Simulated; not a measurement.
# Two runs on Mg

The cell is COD entry 9008506, as deposited and not checked against the literature; nothing was relaxed. The listed cell was then made from it by scaling, straining or moving an atom.

First run: DFT, PBE, PAW with the program's default frozen-core files, scalar-relativistic.

Command: `dft run input.yaml --threads 1 --pin off --max-ram 2048MiB --backend cpu --events-out ev --progress --plain --runs-dir out` The run took 11 s on 1 thread of Arm Neoverse V2, with other jobs on the host.

```yaml
crystal:
  lattice:
    - [3.2092715325, -0.0641854306, -0.0641854306]
    - [-1.6602219797, 2.8114033901, -0.0234934982]
    - [-0.1042066, -0.1042066, 5.21033]
  atoms:
    - { symbol: Mg, position: [0.3333333333, 0.6666666667, 0.25] }
    - { symbol: Mg, position: [0.6666666667, 0.3333333333, 0.75] }
kpoints:
  mp_grid: { grid: [12, 12, 7] }
scf:
  occupations: { method: fermi_dirac, width: 0.05 }
hamiltonian:
  xc: pbe
  pseudopotentials: { kind: paw }
output:
  forces: true
  stress: true
  eigenvalues: true
  efg: { contact_densities: true }
```

Result: converged; pressure -0.29 GPa; largest force 0.048 eV/Å; no gap on the k mesh; 6 SCF iterations.

The input is then changed:

```diff
@@ -7,6 +7,7 @@
     - { symbol: Mg, position: [0.3333333333, 0.6666666667, 0.25] }
     - { symbol: Mg, position: [0.6666666667, 0.3333333333, 0.75] }
+  symmetry: { detect: false }
 kpoints:
-  mp_grid: { grid: [12, 12, 7] }
+  mp_grid: { grid: [12, 12, 7], shift: [0.5, 0.5, 0.5] }
 scf:
   occupations: { method: fermi_dirac, width: 0.05 }
@@ -19,3 +20,9 @@
   eigenvalues: true
   efg: { contact_densities: true }
+  write_density: true
+  write_potential: true
+  elf: true
+  volumetric_format: npy
+basis:
+  ecutwfc: "22.0 Ry"
```

Task: Predict the outcome of the changed run.

Result: It converged; pressure -0.25 GPa; largest force 0.046 eV/Å; no gap on the k mesh; 6 SCF iterations.

The results part of its log:

```
SCF 1 converged in 6 iterations: F = -3847.552311 eV  dr2 = 3.72e-8
  greatest PAW one-centre occupation: 1.000 electrons in one spin orbital (limit 2), on the Mg atom at site 1 (counted from 0), in its partial waves of l = 1
SCF converged after 6 iterations
Free energy (F): -3847.552311 eV
Harris-Foulkes:  -3847.552311 eV  (|F-HF|=3.93e-8)
Internal energy: -3847.544814 eV  (E = F + TS)
E sigma→0 (E₀):  -3847.548562 eV
Entropy (-TS):   -0.007497 eV (-3.748 meV/atom)
Fermi energy:    5.574200 eV
--- Per-component energies (eV) ---
  E_band       = -717.429669
  E_kinetic    = 150.154660
  E_local      = -3249.962774  (includes V_loc(G=0)·N_el)
  E_nonlocal   = 191.133008
  E_hartree    = 1160.964851
  E_xc         = -56.833302
  E_vxc        = -73.309312  (∫ρ·V_xc dr)
  E_paw        = -585.375550  (= ΣΔE_a)
  E_vpaw       = -57.379413  (= ΣTr[D̂ρ^β])
  E_aug_tail   = 0.000061  (compensation charges beyond the density's cutoff)
  E_ewald      = -1457.625768
  E_smearing   = -0.007497  (= −TS)
  E_closure    = -0.000000  (closes the sum)
  Σ components = -3847.552311   (vs F -3847.552311, Δ=0.00e0)
--- Forces (eV/Å), atoms counted from 1 ---
  atom   1  Mg     0.04429985     0.00320968     0.01024100
  atom   2  Mg    -0.04429957    -0.00320965    -0.01024080
  max |Σ_I F_I| component: 2.77e-7 eV/Å
--- Stress (GPa, compression-positive) ---
       -0.813432       1.289354       0.627882
        1.289354      -0.315851       0.689030
        0.627882       0.689030       0.374599
  P = ⅓ Tr σ = -0.2516 GPa (-2.516 kbar)
--- PAW observables at the nuclei: V_zz in 10²¹ V/m², potentials from the cell's mean, atoms counted from 1 ---
  atom   1  Mg V_zz =    +0.182119   η = 0.9555   by run symmetry: not_imposed
            electrostatic potential = -1098.397661 V   contact ρ = 7800.846544 e/Å³
  atom   2  Mg V_zz =    +0.182135   η = 0.9552   by run symmetry: not_imposed
            electrostatic potential = -1098.397159 V   contact ρ = 7800.846134 e/Å³
--- Band table (eV; the first three rows and the last of 504) ---
  k-point 0: bands = ["-70.4873", "-70.4846", "-37.2563", "-37.2326", "-37.2303", "-37.2284", "-37.2275", "-37.2260", "-1.1815", "3.3861", "5.1126", "14.7240", "15.2711", "16.3445"]
  k-point 1: bands = ["-70.4870", "-70.4849", "-37.2525", "-37.2323", "-37.2309", "-37.2299", "-37.2281", "-37.2259", "-0.9417", "2.1014", "6.8089", "14.6654", "15.1121", "15.5220"]
  k-point 2: bands = ["-70.4864", "-70.4854", "-37.2466", "-37.2361", "-37.2313", "-37.2296", "-37.2283", "-37.2264", "-0.4763", "1.0093", "8.7023", "12.7488", "15.1702", "15.6534"]
  k-point 503: bands = ["-70.4846", "-70.4836", "-37.2528", "-37.2478", "-37.2436", "-37.2401", "-37.2331", "-37.2327", "2.4905", "4.9581", "7.3853", "8.1964", "8.8990", "10.9258"]
```
